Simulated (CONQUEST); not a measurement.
Sc under changes of volume

One of the cells (23.086 Å³/atom); the others are scaled copies at fixed shape and fractional positions:

```
Sc
1.0
     3.19612    0.00000    0.00000
     0.00000    3.19612    0.00000
     0.00000    0.00000    4.52000
Sc
2
Direct
  0.00000 0.00000 0.00000
  0.50000 0.50000 0.50000
```

This isn't the form of Sc at room conditions, which is hcp.

* Program: CONQUEST 1.3
* Functional: PBE
* Potentials or basis: PseudoDojo NC PBE, DZP, grid of 36 × 36 × 48 points
* k mesh: 8 × 8 × 6
* Occupations: fermi-dirac, width 0.05 eV
* Spin: no spin polarisation

```tsv
volume (Å³/atom)	energy over the lowest point (meV/atom)	pressure (GPa)
21.701	79.43	9.0
22.163	?	?
22.625	36.99	5.6
23.086	22.40	4.6
23.548	11.40	3.2
24.010	4.01	2.0
24.472	0.00	0.9
```

What does the run at 22.163 Å³/atom give?

Energy over the lowest point 55.32 meV/atom; pressure 7.8 GPa.

Worked out: A Birch-Murnaghan fit of order 3 (a polynomial in V^(-2/3)) to the other rows has its minimum at 24.87 Å³/atom, just outside them, with B0 = V·E''(V) = 53 GPa and B' = 3.3. It gives 55.97 meV/atom at 22.163 Å³/atom, against the run's 55.32, and -dE/dV = 7.3 GPa, against 7.8.

Energies are extrapolated to zero smearing.

Caveats: the basis of atomic orbitals isn't converged, which shifts pressures, moduli and gaps; the run breaks the cell's symmetry a little (some runs).

Timing: 7 timed runs behind this (PBE equation of state) took 92 s to 1.7 min of wall time each (median 96 s), on one thread of Intel Xeon Platinum 8259CL (Skylake/Cascade Lake). Launch command: `Conquest`. The hosts were shared, so the times are rough.
